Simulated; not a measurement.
Input, command and steps of a relaxation.

```yaml
crystal:
  lattice:
    - [-1.891779, 1.891779, 7.453237]
    - [1.891779, -1.891779, 7.453237]
    - [1.891779, 1.891779, -7.453237]
  atoms:
    - { symbol: K, position: [0.0, 0.0, 0.0] }
    - { symbol: Fe, position: [0.75, 0.25, 0.5], spin: 3.14 }
    - { symbol: Fe, position: [0.25, 0.75, 0.5], spin: 3.14 }
    - { symbol: Se, position: [0.641183, 0.641183, 0.0] }
    - { symbol: Se, position: [0.358817, 0.358817, 0.0] }
basis:
  ecutwfc: 420
kpoints:
  mp_grid: { grid: [14, 14, 14] }
hamiltonian:
  xc: pbe
scf:
  occupations: { method: gaussian, width: 0.1 }
output:
  forces: true
  stress: true
  eigenvalues: true
  populations: true
magnetization:
  spin_polarized: true
relax:
  adjacent_minimum: "off"
  f_tol: 0.005
  max_steps: 80
  cell: { stress_tol: 0.05 }
```

```bash
dft run input.yaml --threads 1 --pin off --max-ram 2560MiB --backend cpu --events-out ev --progress --plain --runs-dir out
```

These are results of an electronic-structure code, DFT PBE, scalar-relativistic, plane waves, PAW, not measurements.

Of 5 frames 4 are shown, positions in Å and forces in eV/Å; the SCF threshold varies from step to step. Steps run on the plane waves of an earlier cell, with a Pulay correction in the pressure. The basis is chosen afresh for the last frame, the zero of the energies, and at times for earlier ones too; energy and pressure step there, also at an unchanged geometry.

```xyz
5
Lattice="-1.8918 1.8918 7.4532 1.8918 -1.8918 7.4532 1.8918 1.8918 -7.4532" Properties=species:S:1:pos:R:3:forces:R:3 pbc="T T T" step=1 free_energy_over_end_meV_per_atom=0.61 pressure_GPa=-0.43
K     0.0000    0.0000    0.0000    0.0000    0.0000    0.0000
Fe    0.0000    1.8918    3.7266    0.0000    0.0000    0.0000
Fe    1.8918    0.0000    3.7266    0.0000    0.0000    0.0000
Se    0.0000    0.0000    9.5578    0.0000    0.0000   -0.0236
Se    0.0000    0.0000    5.3487    0.0000    0.0000    0.0236
5
Lattice="-1.8842 1.8842 7.4533 1.8842 -1.8842 7.4533 1.8842 1.8842 -7.4533" Properties=species:S:1:pos:R:3:forces:R:3 pbc="T T T" step=2 free_energy_over_end_meV_per_atom=0.09 pressure_GPa=-0.17
K     0.0000    0.0000    0.0000    0.0000    0.0000    0.0000
Fe    0.0000    1.8842    3.7267    0.0000    0.0000    0.0000
Fe    1.8842    0.0000    3.7267    0.0000    0.0000    0.0000
Se    0.0000    0.0000    9.5505    0.0000    0.0000    0.0014
Se    0.0000    0.0000    5.3561    0.0000    0.0000   -0.0014
5
Lattice="-1.8777 1.8777 7.4698 1.8777 -1.8777 7.4698 1.8777 1.8777 -7.4698" Properties=species:S:1:pos:R:3:forces:R:3 pbc="T T T" step=3 free_energy_over_end_meV_per_atom=-0.04 pressure_GPa=0.04
K     0.0000    0.0000    0.0000    0.0000    0.0000    0.0000
Fe    0.0000    1.8777    3.7349    0.0000    0.0000    0.0000
Fe    1.8777    0.0000    3.7349    0.0000    0.0000    0.0000
Se    0.0000    0.0000    9.5702    0.0000    0.0000    0.0011
Se    0.0000    0.0000    5.3695    0.0000    0.0000   -0.0011
5
Lattice="-1.8777 1.8777 7.4753 1.8777 -1.8777 7.4753 1.8777 1.8777 -7.4753" Properties=species:S:1:pos:R:3:forces:R:3 pbc="T T T" step=5 free_energy_over_end_meV_per_atom=0.00 pressure_GPa=0.02
K     0.0000    0.0000    0.0000    0.0000    0.0000    0.0000
Fe    0.0000    1.8777    3.7377    0.0000    0.0000    0.0000
Fe    1.8777    0.0000    3.7377    0.0000    0.0000    0.0000
Se    0.0000    0.0000    9.5782    0.0000    0.0000   -0.0006
Se    0.0000    0.0000    5.3724    0.0000    0.0000    0.0006
```

It took 15 min on 1 thread of Arm Neoverse V1, on a shared host, peak memory 1.7 GiB.

Moments started parallel, and an antiferromagnetic order may lie lower.